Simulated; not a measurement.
Input for the program (plane-wave DFT, PAW):

```yaml
crystal:
  lattice:
    - [4.2184256568, 0.0, 0.0]
    - [0.0, 4.2184256568, 0.0]
    - [0.0, 0.0, 8.9138512272]
  atoms:
    - { symbol: Pb, position: [0.5, 0.0, 0.1647848322] }
    - { symbol: Pb, position: [0.0, 0.5, 0.8352151678] }
    - { symbol: I, position: [0.5, 0.0, 0.6603461385] }
    - { symbol: I, position: [0.0, 0.5, 0.3396538615] }
    - { symbol: F, position: [0.0, 0.0, 0.0] }
    - { symbol: F, position: [0.5, 0.5, 0.0] }
basis:
  ecutwfc: 420
kpoints:
  mp_grid: { grid: [6, 6, 4] }
hamiltonian:
  xc: pbe
  dispersion: d3bj
scf:
  occupations: { method: gaussian, width: 0.02 }
  n_extra_bands: 24
output:
  forces: false
  stress: false
  eigenvalues: true
  optics: { e_range: [0, 14], sigma: 0.1, nscf_kmesh: { grid: [9, 9, 6] } }
checkpoint:
  read: start.run
  write: ck
  compress: false
  write_wavefunctions: false
  write_every: 100000
```

Command:
```bash
dft run input.yaml --threads 1 --pin off --max-ram 2560MiB --backend cpu --events-out ev --progress --plain --runs-dir out
```

Method: DFT PBE+D3(BJ), scalar-relativistic, plane waves, PAW.

Abridged output (final results; tables in files aren't shown):

```
SCF 1 converged in 6 iterations: F = -40460.322924 eV  dr2 = 3.76e-13
SCF converged after 6 iterations
Free energy (F): -40460.322924 eV
Harris-Foulkes:  -40460.322924 eV  (|F-HF|=0.00e0)
Internal energy: -40460.322924 eV  (E = F + TS)
E sigma→0 (E₀):  -40460.322924 eV
Fermi energy:    7.780880 eV
--- Per-component energies (eV) ---
  E_band       = -902.762094
  E_kinetic    = 1361.687744
  E_local      = -7319.888469  (includes V_loc(G=0)·N_el)
  E_nonlocal   = 665.399060
  E_hartree    = 3369.710702
  E_xc         = -858.758756
  E_vxc        = -727.855734  (∫ρ·V_xc dr)
  E_paw        = -30837.004670  (= ΣΔE_a)
  E_vpaw       = -1621.530232  (= ΣTr[D̂ρ^β])
  E_aug_tail   = 0.004149  (compensation charges beyond the density's cutoff)
  E_ewald      = -6839.918549
  E_disp       = -1.554136  (pairwise vdW)
  E_smearing   =  0.000000  (= −TS)
--- Band table (eV; the first three rows and the last of 30) ---
  k-point 0: bands = ["-36.8461", "-36.8458", "-36.8448", "-36.8446", "-36.8197", "-36.8197", "-36.8192", "-36.8192", "-36.8109", "-36.8108", "-15.7524", "-15.4081", "-9.3557", "-9.3490", "-9.3490", "-9.3384", "-9.3354", "-9.3063", "-9.3063", "-9.2884", "-9.2759", "-9.2212", "-5.0555", "-4.7375", "-0.5300", "0.3057", "2.0949", "2.0949", "3.1341", "3.3935", "3.3935", "4.0340", "5.2814", "5.7583", "5.7583", "6.0881", "6.0881", "6.6119", "9.0717", "10.3011", "11.9800", "11.9800", "12.2284", "12.2284", "12.5028", "13.5373", "14.2643", "14.9957", "17.0898", "17.0898", "17.5509", "17.8728", "18.4053", "18.6041", "19.0887", "19.2926", "19.2926", "19.6460", "20.0434", "20.7740", "21.1986", "21.1986" ...
  k-point 1: bands = ["-36.8461", "-36.8458", "-36.8448", "-36.8446", "-36.8197", "-36.8197", "-36.8192", "-36.8192", "-36.8109", "-36.8108", "-15.7524", "-15.4081", "-9.3555", "-9.3489", "-9.3489", "-9.3384", "-9.3355", "-9.3063", "-9.3063", "-9.2884", "-9.2759", "-9.2211", "-5.0726", "-4.7168", "-0.5507", "0.3206", "2.0965", "2.0965", "3.1343", "3.3932", "3.3932", "4.0598", "5.2212", "5.6824", "5.6824", "6.1744", "6.1744", "6.7401", "8.8642", "10.3124", "11.8417", "11.8417", "12.3477", "12.3477", "12.5632", "13.4243", "14.3379", "15.8143", "16.9805", "17.1114", "17.1114", "17.7926", "17.8962", "18.5450", "19.0056", "19.2734", "19.2734", "19.6497", "20.4815", "20.8222", "20.9261", "21.0293" ...
  k-point 2: bands = ["-36.8461", "-36.8458", "-36.8448", "-36.8446", "-36.8197", "-36.8197", "-36.8192", "-36.8192", "-36.8109", "-36.8108", "-15.7524", "-15.4081", "-9.3554", "-9.3489", "-9.3489", "-9.3384", "-9.3355", "-9.3063", "-9.3063", "-9.2884", "-9.2759", "-9.2211", "-5.0879", "-4.6978", "-0.5707", "0.3347", "2.0980", "2.0980", "3.1343", "3.3930", "3.3930", "4.0864", "5.1687", "5.6268", "5.6268", "6.2404", "6.2404", "6.8646", "8.6972", "10.2541", "11.7494", "11.7494", "12.4208", "12.4208", "12.6404", "13.2974", "15.3104", "15.3595", "16.6997", "17.1334", "17.1334", "17.9231", "18.0888", "18.3568", "18.4848", "19.2555", "19.2555", "19.8123", "20.3200", "20.4187", "20.9700", "20.9700" ...
  k-point 29: bands = ["-36.8462", "-36.8462", "-36.8438", "-36.8438", "-36.8199", "-36.8199", "-36.8192", "-36.8192", "-36.8105", "-36.8105", "-15.5660", "-15.5660", "-9.3392", "-9.3392", "-9.3127", "-9.3127", "-9.3104", "-9.3104", "-9.2658", "-9.2658", "-9.2468", "-9.2468", "-4.2124", "-4.2124", "-0.7921", "-0.7921", "2.1695", "2.1695", "3.2655", "3.2655", "3.6143", "3.6143", "4.3999", "4.3999", "4.4560", "4.4560", "5.8454", "5.8454", "10.5246", "10.5246", "10.6120", "10.6120", "11.0509", "11.0509", "16.0445", "16.0445", "16.5148", "16.5148", "16.9754", "16.9754", "18.8964", "18.8964", "20.0147", "20.0147", "20.9049", "20.9049", "21.5060", "21.5060", "21.5198", "21.5198", "22.0185", "22.01 ...
```

The run converged.

The run took 4.3 min on 1 thread of Arm Neoverse V2 (shared host), peak memory 1.4 GiB.

The run starts from the saved density of an earlier one, so iterations and time are fewer than from atoms.

Spin–orbit coupling is left out, which can shift energies with elements as heavy as these.